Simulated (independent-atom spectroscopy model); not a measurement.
**NaCaAlPHO₅F₂: photoelectron survey**

Material: NaCaAlPHO₅F₂, density 2.961 g/cm³ (from a DFT-relaxed cell). Simulated without chemical shifts from Dirac-Slater cross sections, dipole angular factors and TPP-2M paths; analyser transmission is flat. The TPP-2M gap parameter is set to 0, which shortens the paths if the solid is an insulator. The tabulated P 2p energy lies about 5 eV above that of elemental phosphorus, near the values of phosphates. Listed are full shells bound by more than 14 eV, with kinetic energy above 150 eV and area above 1 % of the strongest (a doublet is listed only if both partners pass the cuts on binding and kinetic energy, and then whole if its stronger partner passes 1 %); Auger lines and the 2s levels of N, O and F are left out, and shallow levels are bands in real solids.

Conditions: photon energy 1486.7 eV, 45° between source and analyser.

Peaks as binding energy (eV) (assignment, relative intensity): 16.2 (P 3s, 1.1), 25.4 (Ca 3p, 5.4), 30.5 (Na 2p, 2.2), 44.3 (Ca 3s, 3.3), 63.5 (Na 2s, 4.0), 72.6 (Al 2p, 5.8), 117.8 (Al 2s, 6.9), 135.3 (P 2p3/2, 8.2), 136.2 (P 2p1/2, 4.2), 189.3 (P 2s, 10.3), 346.2 (Ca 2p3/2, 28.7), 349.7 (Ca 2p1/2, 14.7), 438.4 (Ca 2s, 19.3), 532.0 (O 1s, 100.0), 685.4 (F 1s, 53.2), 1070.8 (Na 1s, 32.7).

No peak is listed for H: its lines are not excited, lie outside the range or fall under the cut.
